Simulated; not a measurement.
LaMg:

```
La Mg
1.0
     3.96500    0.00000    0.00000
     0.00000    3.96500    0.00000
     0.00000    0.00000    3.96500
La Mg
1 1
Direct
  0.50000 0.50000 0.50000
  0.00000 0.00000 0.00000
```

| Quantity | Value |
| --- | --- |
| Program | unnamed code |
| Task | single point |
| Functional | PBEsol |
| Potentials or basis | all-electron LAPW, scalar-relativistic |
| Cutoff | 118 eV (chosen from the basis error) |
| Basis error allowed | 0.001 eV/atom |
| k mesh | 7 × 7 × 7 |
| Occupations | fermi-dirac, width 0.05 eV |
| Spin | no spin polarisation |

On this cell: pressure -1.2 GPa; largest force zero by symmetry; band gap on the k mesh none (metal or under the smearing width).

The same run follows on a disturbed copy (atoms moved at random, drawn with an rms of 0.05 Å):

```
CELL_PARAMETERS angstrom
3.96500 0.00000 0.00000
0.00000 3.96500 0.00000
0.00000 0.00000 3.96500
ATOMIC_POSITIONS crystal
La 0.50984 0.48772 0.51281
Mg 0.00211 0.00095 0.01479
```

Q: What changes?

A: The energy (extrapolated to zero smearing) moves by +2.7 meV/atom; pressure -1.2 GPa; largest force 0.174 eV/Å; band gap on the k mesh none (metal or under the smearing width).

Forces in eV/Å, atoms in the order of the input:
```
La  -0.087  0.149  0.022
Mg   0.087 -0.149 -0.022
```

Run times: of two timed runs behind this (PBEsol single point; inputs of 2 atoms), the shorter took 2.4 s of wall time and the longer 20 s, on 2 threads of Arm Neoverse V2. Launch command: `dft run input.yaml --threads 2 --pin off --max-ram 6144MiB --backend cpu --events-out ev --progress --plain --runs-dir out`. The hosts were shared, and the program was a development build.
